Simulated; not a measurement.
## Pb2O: convergence with k mesh

Crystal: Pb2O.

```
Pb O
1.0
     5.38000    0.00000    0.00000
     0.00000    5.38000    0.00000
     0.00000    0.00000    5.38000
Pb O
4 2
Direct
  0.73789 0.26198 0.75438
  0.25831 0.74850 0.74688
  0.74786 0.75082 0.25255
  0.25300 0.24689 0.25471
  0.49607 0.49439 0.50659
  0.99437 0.00074 0.99937
```

The cell isn't the ideal one: atoms moved at random, drawn with an rms of 0.05 Å.

| Item | Value |
| --- | --- |
| Program | unnamed code |
| Task | convergence study |
| Functional | LDA |
| Potentials or basis | built-in PAW |
| Cutoff | 420 eV (not typed: the program's choice for these potentials) |
| k mesh | 2 × 2 × 2 |
| Occupations | fermi-dirac, width 0.05 eV |
| Spin | no spin polarisation |

These are the settings of the first run; the series varies k mesh, with any setting tied to it.

Hardware: 2 threads of Arm Neoverse V1 (shared host).

Task: The values tried are 2 × 2 × 2, 3 × 3 × 3, 4 × 4 × 4, 5 × 5 × 5, 6 × 6 × 6, 7 × 7 × 7, 8 × 8 × 8, loosest first. From which on does the largest force stay within 0.005 eV/Å of the tightest run that finished?

Result: From 6 × 6 × 6 on.

| k mesh | energy less the tightest run, at zero smearing (meV/atom) | pressure (GPa) | largest force (eV/Å) | SCF cycles | CPU time (s) | peak memory (GiB) |
| --- | --- | --- | --- | --- | --- | --- |
| 2 × 2 × 2 | 32.57 | -1.62 | 0.759 | 7 | 3.1 | 0.38 |
| 3 × 3 × 3 | 36.03 | -0.89 | 0.624 | 7 | 9.1 | 0.35 |
| 4 × 4 × 4 | -7.37 | -1.73 | 0.719 | 8 | 23 | 0.43 |
| 5 × 5 × 5 | 10.12 | -1.59 | 0.697 | 8 | 45 | 0.52 |
| 6 × 6 × 6 | -3.19 | -1.67 | 0.711 | 8 | 80 | 0.69 |
| 7 × 7 × 7 | 1.87 | -1.72 | 0.713 | 8 | 120 | 0.9 |
| 8 × 8 × 8 | 0.00 | -1.64 | 0.708 | 8 | 190 | 1.2 |

Against the tightest run, the pressure stays within 0.1 GPa from 4 × 4 × 4 on. Not settled before the last step: the energy (to 1 meV/atom). Meshes of other sizes hit other points, so gaps and Fermi surfaces needn't settle smoothly. The tightest run that finished is the yardstick and may itself not be fully converged.

Caveat, for the tightest run too: the PAW data sets come from PBE, with cores solved anew for the run's functional, which leaves a small shift of forces and pressure. Spin-orbit coupling is left out, which matters for the levels of Pb.
